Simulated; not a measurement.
Step by step: TaAl3, relaxation of cell and atoms

All numbers below come from DFT, PBE, all-electron LAPW, scalar-relativistic.

Command: `dft run input.yaml --threads 1 --pin off --max-ram 3072MiB --backend cpu --events-out ev --progress --plain --runs-dir out` The run took 3.6 min on 1 thread of Intel(R) Xeon(R) Platinum 8259CL CPU @ 2.50GHz (Skylake/Cascade Lake), with other jobs on the host, peak memory 1.1 GiB.

```yaml
crystal:
  lattice:
    - [-1.9206, 1.9206, 4.2701]
    - [1.9206, -1.9206, 4.2701]
    - [1.9206, 1.9206, -4.2701]
  atoms:
    - { symbol: Ta, position: [0.5, 0.5, 0.0] }
    - { symbol: Al, position: [0.0, 0.0, 0.0] }
    - { symbol: Al, position: [0.75, 0.25, 0.5] }
    - { symbol: Al, position: [0.25, 0.75, 0.5] }
kpoints:
  mp_grid: { grid: [12, 12, 12] }
scf:
  occupations: { method: fermi_dirac, width: 0.05 }
hamiltonian:
  xc: pbe
  pseudopotentials: { kind: all_electron, lapw: { basis_error: 0.001 } }
output:
  forces: true
  stress: true
relax:
  f_tol: 0.005
  max_steps: 80
  cell: {}
```

Spin–orbit coupling is left out, though it moves levels of the heavy atoms by tenths of an eV or more.

The geometry is COD entry 4312726, unchecked; take it as a test cell.

Each frame lists the cell vectors (Å), then Cartesian positions (Å); symmetry keeps all forces zero. Free energies count from the first step, -444392.9436 eV.

The walk took 4 evaluations in all; steps that aren't listed are left out.

Step 1: E = 0.0 meV, P = 1.55 GPa

```
cell -1.9206 1.9206 4.2701 1.9206 -1.9206 4.2701 1.9206 1.9206 -4.2701
Ta    0.0000    0.0000    4.2701
Al    0.0000    0.0000    0.0000
Al    0.0000    1.9206    2.1351
Al    1.9206    0.0000    2.1351
```

Step 2: E = -1.7 meV, P = -1.07 GPa

```
cell -1.9332 1.9332 4.2990 1.9332 -1.9332 4.2990 1.9332 1.9332 -4.2990
Ta    0.0000    0.0000    4.2990
Al    0.0000    0.0000    0.0000
Al    0.0000    1.9332    2.1495
Al    1.9332    0.0000    2.1495
```

Problem. How does the relaxation end?

Solution. It converges, with a = 3.858 Å, b = 3.858 Å, c = 8.564 Å, α = 90.00°, β = 90.00°, γ = 90.00° (conventional cell, space group I4/mmm). The last solve (on a basis chosen afresh for the final cell, so its energy is not quite comparable) gives E = -3.6 meV, P = -0.02 GPa:
```
cell -1.9292 1.9292 4.2819 1.9292 -1.9292 4.2819 1.9292 1.9292 -4.2819
Ta    0.0000    0.0000    4.2819
Al    0.0000    0.0000    0.0000
Al    0.0000    1.9292    2.1409
Al    1.9292    0.0000    2.1409
```
